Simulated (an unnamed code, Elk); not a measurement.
MgSe: computed DOS

```cif
data_structure
_symmetry_space_group_name_H-M 'Fm-3m'
_symmetry_Int_Tables_number 225
_cell_length_a 5.4510
_cell_length_b 5.4510
_cell_length_c 5.4510
_cell_angle_alpha 90.000
_cell_angle_beta 90.000
_cell_angle_gamma 90.000
_cell_volume 161.97
loop_
_atom_site_label
_atom_site_type_symbol
_atom_site_symmetry_multiplicity
_atom_site_Wyckoff_symbol
_atom_site_fract_x
_atom_site_fract_y
_atom_site_fract_z
_atom_site_occupancy
Mg1 Mg 4 a 0.00000 0.00000 0.00000 1
Se1 Se 4 b 0.50000 0.00000 0.00000 1
```

The runs use the primitive cell with vectors (0.000, 2.725, 2.725), (2.725, 0.000, 2.725), (2.725, 2.725, 0.000) Å, to which the k mesh refers.

The cell is COD entry 9008673, as deposited and not checked against the literature; nothing was relaxed. It is an old determination, and later ones may differ.

These are results of Elk 11.2.3 with local patches, DFT, PBE, all-electron APW+lo, Dirac cores, scalar-relativistic bands, not measurements.

Settings: a Γ-centred 9×9×9 k mesh, Fermi–Dirac smearing of 0.0272 eV, R·Kmax = 8 on the mean sphere radius, lmax = 10, no spin polarisation; Elk's stock basis has no local orbital for empty d or f shells, so empty levels can lie too high; the unnamed code's LAPW agrees with Elk's plain run of this crystal within 0.15 eV in the gap (where the two part, Elk's levels and gaps are left out).

States per eV and cell, averaged over 0.6 eV, from -5.0 to 3.5 eV, with energies (bin centres) from the valence-band top; empty bins are left out. The partial columns, the largest 4 alone, are parts inside the muffin-tin spheres by angular momentum, or the part between the spheres (interstitial), summed over atoms of an element.

| E (eV) | total | Se p | interstitial | Mg s | Mg p |
| --- | --- | --- | --- | --- | --- |
| -4.8 | 0.20 | 0.08 | 0.10 | 0.02 | 0.00 |
| -4.2 | 1.40 | 0.55 | 0.69 | 0.10 | 0.03 |
| -3.7 | 1.25 | 0.50 | 0.60 | 0.08 | 0.03 |
| -3.1 | 0.73 | 0.32 | 0.33 | 0.03 | 0.02 |
| -2.5 | 1.04 | 0.49 | 0.46 | 0.02 | 0.04 |
| -1.9 | 1.54 | 0.79 | 0.63 | 0.03 | 0.06 |
| -1.3 | 1.91 | 1.07 | 0.71 | 0.02 | 0.06 |
| -0.8 | 1.74 | 1.07 | 0.59 | 0.00 | 0.04 |
| -0.2 | 0.56 | 0.37 | 0.17 | 0.00 | 0.01 |
| 0.4 | 0.01 | 0.00 | 0.00 | 0.00 | 0.00 |
| 2.1 | 0.04 | 0.00 | 0.02 | 0.01 | 0.00 |
| 2.7 | 0.19 | 0.01 | 0.10 | 0.06 | 0.01 |
| 3.3 | 0.37 | 0.03 | 0.19 | 0.09 | 0.02 |

Task: Which of the resolved shells contributes most in the top eV of the valence band?

Result: Se p, with 63 % of all states there; Mg p follows with 2 %.

Wall-clock times with 2 atoms in the input: unnamed code, 12 s on one thread of Arm Neoverse V1. The times give a sense of scale. The hosts were shared, and the unnamed code was a development build.
